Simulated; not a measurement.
CO on a (001) slab of WS2 (R3m (No. 160)), 3 planes, outer planes S (top) and S (bottom), 1 a cell of 34.5 Å², relaxed and still whole (its atoms last):

```xyz
14
Lattice="6.3144 0.0000 0.0000 -3.1572 5.4684 0.0000 0.0000 0.0000 21.1592" Properties=species:S:1:pos:R:3 pbc="T T T"
S     3.1572    1.8228    8.0000
S     1.5786    4.5570    8.0000
S     0.0000    1.8228    8.0000
S    -1.5786    4.5570    8.0000
W     1.5793    0.9107    9.5769
W    -0.0004    3.6459    9.5783
W     4.7350    0.9121    9.5751
W     3.1583    3.6455    9.5768
S     3.1579    1.8225   11.1548
S     1.5804    4.5597   11.1506
S    -0.0010    1.8204   11.1513
S    -1.5787    4.5572   11.1564
C     0.5846    3.3260   14.1520
O     1.5166    2.8114   14.5480
```

Theory: DFT PBE+D3(BJ), scalar-relativistic, plane waves, PAW. Plane waves to 420 eV, a k mesh through Γ of 3×3×1 on the computed 14-atom cell and Gaussian smearing (0.05 eV); no spin polarisation. The cell repeats along c with a dipole correction in the vacuum.

It binds with 0.15 eV a molecule against the clean slab and the free molecule (no zero-point or thermal terms); its shortest contact is C–S 3.39 Å. Take first-order desorption with no barrier to adsorption, no reaction on the face and an assumed prefactor of 10^13 s⁻¹.

**Question.** How long does a molecule stay at 573 K?

**Answer.** τ = ν⁻¹·exp(E/k_BT) with k_BT = 0.0494 eV: E/k_BT = 3.0, so τ ≈ 2×10^-12 s. At about one hit a site a second (10⁻⁶ mbar) the coverage is near τ × 1 s⁻¹, so a layer needs more than atmospheric pressure.

**Question.** Where does its peak lie in a desorption experiment heated at 1 K/s?

**Answer.** The peak obeys E/(k_B·T_p²) = (ν/β)·exp(−E/k_BT_p). Solving gives T_p ≈ 57 K (E/k_BT_p = 30.6). An error of 0.1 eV in E moves it by about 38 K, and larger molecules have larger prefactors, which lowers it.

**Question.** Is this physisorption or chemisorption?

**Answer.** The tightest contact, C–S 3.39 Å, is 1.88 times the sum of covalent radii, and deformation and lateral interaction add up to 0.00 eV; under 0.01 e cross the plane between them. This is physisorption.

The reference crystal is a form of WS2, which isn't its usual structure.

Wall time of the runs, where recorded: PBE+D3(BJ) single point (3 runs, 2 to 14 atoms), 1.4 to 8.4 s each on 4 threads; PBE+D3(BJ) cell relaxation (3 atoms), 29 s on one thread; PBE+D3(BJ) relaxation (4 runs, 2 to 14 atoms), 19 s to 3.7 min each on 1 to 4 threads. They ran on various AMD EPYC and Arm Neoverse processors (where recorded). Launch command of the longest: `dft run input.yaml --threads 4 --pin off --max-ram 10240MiB --backend cpu --events-out ev --progress --plain --runs-dir out`. This isn't a like-for-like benchmark. Some hosts were shared with other jobs. The program was a development build.
